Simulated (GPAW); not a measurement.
Runs of GPAW 26.7.0 on Zr2AlSi. It takes space group Amm2 (No. 38, orthorhombic). The conventional cell has a = 3.849 Å, b = 3.854 Å, c = 10.181 Å, α = 90.00°, β = 90.00°, γ = 90.00°. Around Zr (site symmetry mm2) lie 4 Al at 2.80 Å and 3 Si at 2.82 to 2.98 Å. Zr (site symmetry mm2) has 4 Si at 2.80 Å and 3 Al at 2.82 to 2.98 Å as nearest neighbours. Around Si (site symmetry mm2) lie 2 Al at 2.52 Å and 5 Zr at 2.80 to 2.82 Å. Around Al (site symmetry mm2) lie 2 Si at 2.52 Å and 5 Zr at 2.80 to 2.82 Å. The cell comes from a database or a generator and needn't be the stable form of this composition.

```tsv
task	level	spin	cell	k mesh	optimizer	fmax	max steps	convergence	band path	gap on the mesh (eV)	pressure (GPa)	relaxed volume (Å³/atom)	largest force (eV/Å)
relaxation of cell and atoms	PBEsol+D3(BJ)	off	relaxed	5 × 5 × 5	BFGS	0.02 eV/Å	60	density=1e-05 forces=0.0001	-	none	0.0	17.71	0.02
relaxation of cell and atoms	PBEsol	off	relaxed	5 × 5 × 5	BFGS	0.02 eV/Å	60	density=1e-05 forces=0.0001	-	none	0.0	(b)	0.01
band structure	PBEsol	SOC, no magnetisation	as given	7 × 7 × 7	-	-	-	-	GXSRAZGYX1A1TY,ZT	-	(a)	-	0.08
relaxation of cell and atoms	PBEsol+D3	off	relaxed	5 × 5 × 5	BFGS	0.02 eV/Å	60	density=1e-05 forces=0.0001	-	none	0.0	17.87	0.02
relaxation of cell and atoms	PBEsol+D3(BJ)+ATM	off	relaxed	5 × 5 × 5	BFGS	0.02 eV/Å	60	density=1e-05 forces=0.0001	-	none	0.0	17.80	0.01
```

Alike in all rows: potentials or basis PAW data sets generated in the run's folder for this functional, pw; cutoff (eV) 600; smearing fermi-dirac 0.05 eV.

Fill in the values left out.

(a) -3.4; (b) 18.32.

Caveats: the real-space grid changes only in steps as the cell moves (some runs); pairwise dispersion overbinds metals, which lowers pressure and volume (some runs); spin-orbit coupling was added after a scalar SCF, so levels and gaps hold it while energy, forces, pressure and moments don't (some runs); this program's spin-orbit splittings come out too wide for heavy elements (some runs).

A k mesh can miss the band edges, and rows without SOC leave out spin-orbit coupling on Zr.

A gap of «none» marks a metal or a gap under the smearing width.

Timing: 5 timed runs behind this (inputs of 4 atoms) took 3.3 to 10 min of wall time each (median 8.6 min), on one thread of Arm Neoverse V1 or Arm Neoverse V2. Among them: PBEsol band structure, 3.3 min; PBEsol cell relaxation, 6.2 min; PBEsol+D3 cell relaxation, 8.6 min; PBEsol+D3(BJ) cell relaxation, 10 min. The times give a sense of scale, and aren't a controlled comparison. The hosts were shared with other jobs.
